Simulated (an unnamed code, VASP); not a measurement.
**Li in VASP and in the unnamed code**

The input INCAR:

```
ALGO = Normal
EDIFF = 1E-8
ENCUT = 520
ISIF = 2
ISMEAR = -1
LASPH = T
LCHARG = F
LEFG = T
LREAL = F
LWAVE = F
NBANDS = 8
NELM = 60
PREC = Accurate
SIGMA = 0.05
```

Contents of KPOINTS:

```
k-points
0
Gamma
  16 16 16
```

File POSCAR:

```
Li
1.0
    0.0000000000      2.2309770072      2.2309770072
    2.2309770072      0.0000000000      2.2309770072
    2.2309770072      2.2309770072      0.0000000000
Li
1
Direct
    0.0000000000      0.0000000000      0.0000000000
```

Input for the unnamed code:

```yaml
crystal:
  lattice:
    - [0.0, 2.2309770072, 2.2309770072]
    - [2.2309770072, 0.0, 2.2309770072]
    - [2.2309770072, 2.2309770072, 0.0]
  atoms:
    - { symbol: Li, position: [0.0, 0.0, 0.0] }
kpoints:
  mp_grid: { grid: [16, 16, 16] }
scf:
  occupations: { method: fermi_dirac, width: 0.05 }
hamiltonian:
  xc: lda
  pseudopotentials: { kind: paw }
output:
  forces: true
  stress: true
  eigenvalues: true
  efg: { contact_densities: true }
```

Change from the starting cell: functional lda, volume scaled by 1.04, PAW files.

Alike in both runs: task electric field gradients; functional LDA; k mesh 16 × 16 × 16; occupations fermi-dirac, width 0.05 eV; no spin polarisation.

|  | VASP | unnamed code |
| --- | --- | --- |
| version | VASP 6.6.1 | unnamed code |
| potentials or method | VASP PAW LDA potentials, release 64 (Li_sv) | PAW with the unnamed code's default frozen-core files, scalar-relativistic |
| plane-wave cutoff (eV) | 520 | 420 |
| valence electrons in the cell | 3 | 3 |

|  | VASP | unnamed code | unnamed code less VASP |
| --- | --- | --- | --- |
| Vzz of the field gradient on the site that differs most (V/Å²) | 0.0 | 0.0 | -0.01 |

How long it took:

|  | VASP | unnamed code |
| --- | --- | --- |
| wall time | not given | 1.2 s |
| run on | 1 core | 1 thread |
| processor | Intel Xeon 6975P-C | Arm Neoverse V2 |
| launch command | `mpirun -np 1 vasp_std > vasp.out` | `dft run input.yaml --threads 1 --pin off --max-ram 2048MiB --backend cpu --events-out ev --progress --plain --runs-dir out` |

Each run was timed once on a host shared with other jobs, which can slow it. A time includes anything else that the run computed. The unnamed code was a development build.
